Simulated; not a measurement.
Set up this calculation, as the native input.

```
Task                    : single point
Functional              : HSE06 form with a typed share of exact exchange
Potentials or basis     : built-in PAW
Cutoff                  : 420 eV (not typed: the program's choice for these potentials)
k mesh                  : 5 × 5 × 3
Occupations             : fermi-dirac, width 0.05 eV
Spin                    : no spin polarisation
Screening (1/Å)         : 0.2
Share of exact exchange : 0.25
```

Crystal: CuO (Tenorite).

```
Cu O
1.0
     2.34185   -1.71130    0.00000
     2.34185    1.71130    0.00000
    -0.85003    0.00000    5.05787
Cu O
2 2
Direct
  0.50000 0.00000 0.50000
  0.00000 0.50000 0.00000
  0.41840 0.58160 0.75000
  0.58160 0.41840 0.25000
```

The input as run:

input.yaml

```yaml
crystal:
  lattice:
    - [2.34185, -1.7113, 0.0]
    - [2.34185, 1.7113, 0.0]
    - [-0.8500274268, 0.0, 5.0578693947]
  atoms:
    - { symbol: Cu, position: [0.5, 0.0, 0.5] }
    - { symbol: Cu, position: [0.0, 0.5, 0.0] }
    - { symbol: O, position: [0.4184, 0.5816, 0.75] }
    - { symbol: O, position: [0.5816, 0.4184, 0.25] }
hamiltonian:
  xc: { exchange: pbe, correlation: pbe, exx: { coeff: 0.25, omega: 0.2 } }
  pseudopotentials: { kind: paw }
kpoints:
  mp_grid: { grid: [5, 5, 3] }
scf:
  occupations: { method: fermi_dirac, width: 0.05 }
output:
  forces: true
  stress: true
  eigenvalues: true
```

Potentials or basis: built-in PAW.

Run with:

```sh
$ dft run input.yaml --threads 2 --pin off --max-ram 5632MiB --backend cpu --events-out ev --progress --plain --runs-dir out
```

It gave:

```yaml
Pressure: 0.0 GPa
Largest_force: 0.280 eV/Å
Band_gap_on_the_k_mesh: none (metal or under the smearing width)
```

Caveat: the k mesh is coarse (spacing up to 0.46 Å⁻¹), so the values aren't converged, least of all with exact exchange; the pressure holds a Pulay correction of +0.7 GPa for the finite cutoff; the run has no spin polarisation; the PAW data sets come from PBE, with cores solved anew for the run's functional, which leaves a small shift of forces and pressure; the thresholds are loose for stress.

Wall time 38 s on 2 threads of Intel(R) Xeon(R) Processor @ 2.70GHz, with other jobs on the host, peak memory 0.93 GiB.
